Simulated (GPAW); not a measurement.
PbSe (Clausthalite): equation of state with r2SCAN

Crystal: PbSe (Clausthalite).

```
CELL_PARAMETERS angstrom
0.00000 3.06065 3.06065
3.06065 0.00000 3.06065
3.06065 3.06065 0.00000
ATOMIC_POSITIONS crystal
Pb 0.00000 0.00000 0.00000
Se 0.50000 0.50000 0.50000
```

* Program: GPAW 26.7.0
* Task: equation of state
* Functional: r2SCAN
* Potentials or basis: GPAW PAW data sets (gpaw-data 1.2.1)
* Cutoff: 600 eV
* Basis: pw
* k mesh: 8 × 8 × 8
* Occupations: fermi-dirac, width 0.05 eV
* Spin: no spin polarisation

- Equilibrium volume: 29.39 Å³/atom (rough: see the caveat)
- Bulk modulus: 52 GPa (rough)

Energy against volume, from the lowest point:
| volume (Å³/atom) | energy (meV/atom) |
| --- | --- |
| 26.951 | 38.15 |
| 27.524 | 21.44 |
| 28.097 | 9.87 |
| 28.671 | 2.88 |
| 29.244 | 0.00 |
| 29.818 | 0.84 |
| 30.391 | 5.02 |

It took 8.3 min on 1 thread of Arm Neoverse V2 (shared host), peak memory 1.1 GiB.

Caveat: the PAW data sets were made with another functional, which shifts forces and pressure a little. The run has no spin-orbit coupling, so splittings on Pb are missing.
